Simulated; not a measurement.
Runs of the program on TaSe2. It takes space group P-3m1 (No. 164, trigonal). Conventional cell: a = 3.510 Å, b = 3.510 Å, c = 6.600 Å, α = 90.00°, β = 90.00°, γ = 120.00°. Ta (site symmetry -3m) has 6 Se at 2.60 Å as nearest neighbours. Se (site symmetry 3m) has 3 Ta at 2.60 Å as nearest neighbours. The cell is a database's computed one.

```tsv
task	level	potentials or basis	spin	U	cell	k mesh	cutoff (eV)	smearing	driver	hubbard projectors	double counting	points for each segment of the path	other keys	gap on the mesh (eV)	pressure (GPa)	moment (μB)	largest force (eV/Å)
density of states	LDA+U	built-in PAW	collinear, program default start	Ta d U = 2 eV	as given	9 × 9 × 4	420	tetrahedron	chain	all-electron-ortho-atomic	amf	-	scf.mixing.algorithm = anderson; scf.mixing.beta = 0.9	none	-5.0	0.00	(a)
electron localisation function	BPBE+D3(BJ)+ATM	built-in PAW	off	-	cell strained at random at fixed volume	7 × 7 × 3	420	gaussian 0.025 eV	chain	-	-	-	-	none	-4.8	-	0.57
electron localisation function	r2SCAN+D3(BJ)+ATM+U	built-in PAW	SOC, no magnetisation	Ta d U = 6 eV	atoms moved at random, drawn with an rms of 0.15 Å	7 × 7 × 3	500	fermi-dirac 0.1 eV	chain	all-electron-atomic	amf	-	kpoints.mp_grid.shift = [0.5, 0.5, 0.5]	none	15.8	-	3.53
band structure	PBEsol	PseudoDojo stringent	collinear, ferromagnetic start	-	cell strained at random at fixed volume	7 × 7 × 3	1796	tetrahedron	chain	-	-	14	-	none	-2.3	0.00	0.42
electron localisation function	BPBE+D3(BJ)-ATM	built-in PAW	off	-	cell strained at random at fixed volume	7 × 7 × 3	420	gaussian 0.025 eV	-	-	-	-	-	none	-4.8	-	0.57
```

Task: Estimate the missing entries.

Result: (a) 0.22.

Caveats: pairwise dispersion overbinds metals, which lowers pressure and volume (some runs); with tetrahedron occupations forces and stress needn't match the slope of the energy (some runs); the dispersion damping was fitted for another functional or another form of the correction (some runs); the magnetic or orbital state may not be the lowest (some runs); the potentials were made for another functional, which shifts forces and pressure (some runs); the PAW data sets were made with another functional, which shifts forces and pressure a little (some runs); U without spin polarisation on a metal has little footing (some runs).

A k mesh can miss the band edges, and rows without SOC leave out spin-orbit coupling on Se, Ta.

A gap of «none» marks a metal or a gap under the smearing width.

The runs don't all hold the same shells in valence.

Cost: 5 timed runs behind this (inputs of 3 atoms) took 6.1 s to 5.2 min of wall time each (median 11 s), on 2 threads of Arm Neoverse V1. Among them: PBEsol band structure, 5.2 min. The hosts were shared, so the times are rough. The program was a development build.
